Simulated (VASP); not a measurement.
LaSF under changes of volume

One of the cells (19.471 Å³/atom); the others are scaled copies at fixed shape and fractional positions:

```xyz
6
Lattice="4.0706 0.0000 0.0000 0.0000 4.0706 0.0000 0.0000 0.0000 7.0505" Properties=species:S:1:pos:R:3 pbc="T T T"
La    0.0000    2.0353    5.4285
La    2.0353    0.0000    1.6220
S     0.0000    2.0353    2.4648
S     2.0353    0.0000    4.5856
F     2.0353    2.0353    0.0000
F     0.0000    0.0000    0.0000
```

```yaml
Program: VASP 6.6.1
Functional: PBE
Potentials_or_basis: VASP PAW PBE potentials, release 64 (La, S, F)
Cutoff: 520 eV
k_mesh: 7 × 7 × 4
Occupations: fermi-dirac, width 0.05 eV
Spin: no spin polarisation
```

```tsv
volume (Å³/atom)	energy over the lowest point (meV/atom)	pressure (GPa)	gap on the mesh (eV)	largest force (eV/Å)
17.944	28.04	7.3	1.33	0.205
18.325	13.20	4.9	1.39	0.184
18.707	3.94	2.6	1.44	0.166
19.471	0.00	-1.1	1.53	0.139
19.852	?	?	?	?
20.234	12.35	-4.2	1.60	0.120
```

Question: What does the run at 19.852 Å³/atom give?

Answer: Energy over the lowest point 4.35 meV/atom; pressure -2.8 GPa; gap on the mesh 1.57 eV; largest force 0.128 eV/Å.

Worked out: A Birch-Murnaghan fit of order 3 (a polynomial in V^(-2/3)) to the other rows has its minimum at 19.25 Å³/atom with B0 = V·E''(V) = 91 GPa and B' = 4.4 at fixed shape and positions, which overstates the stiffness. It gives 4.35 meV/atom at 19.852 Å³/atom, against the run's 4.35, and -dE/dV = -2.6 GPa, against -2.8. A parabola through the other rows of the gap, of slope 1.82 eV per unit of ln V (its deformation potential) there, gives 1.57 eV, against the run's 1.57.

Energies are extrapolated to zero smearing.

Caveats: spin-orbit coupling is left out, which moves the levels of the heavy elements; an odd mesh through Γ misses points on the zone boundary, where band edges often lie.

Run times: 6 timed runs behind this (PBE equation of state; inputs of 6 atoms) took 1.7 to 3.1 min of wall time each (median 2.3 min), on one MPI rank of Intel Xeon Platinum 8488C (Sapphire Rapids). Launch command: `mpirun -np 1 vasp_std > vasp.out`. The hosts were shared with other jobs.
